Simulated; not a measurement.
**NbIr: how the free axis answers a strain**

NbIr, P4/mmm, a = 2.874 Å, c = 3.890 Å. The structure is a COD entry; whether it is the stable form wasn't checked. The program: PBE, PAW, 420 eV, Γ-centred 14×14×12 mesh on 2 atoms, Gaussian smearing 0.10 eV; no spin polarisation. Series: biaxial strain in the a-b plane, c and atoms relaxed; x is the strain in per cent. y is the change of c in per cent of 3.890 Å.

| x (%) | y (%) |
| --- | --- |
| -6.0 | ? |
| -4.0 | 4.23 |
| -2.0 | 2.01 |
| 0.0 | 0.00 |
| 2.0 | -1.72 |
| 4.0 | -3.51 |
| 6.0 | -5.05 |

Q: Fit y = c1 x + c2 x² to the other rows, say what c1 measures, and predict the missing y.

A: Least squares on the rows shown. y = −0.9649 x + 0.02136 x². With no stress along c, c1 = −2C13/C33 = -0.965. At x = -6.0 the fit asked for gives 6.56 %. The run gave 6.38 %, so the fit is 0.18 % too high, 1.6 % of the span of the series, against an rms of 0.06 % on the fitted rows. The row lies outside the fitted range. With a term in x³ added, a fit to the same known rows predicts 6.79 %, further off still.

Spin–orbit coupling is left out, which can shift energies with elements as heavy as these.

Wall-clock times with 2 atoms in the input, where recorded: PBE single point, 9.4 s; PBE cell relaxation (6 runs), 45 to 56 s each. They ran on one thread (processor not recorded). The times give a sense of scale, and aren't a controlled comparison. The program was a development build.
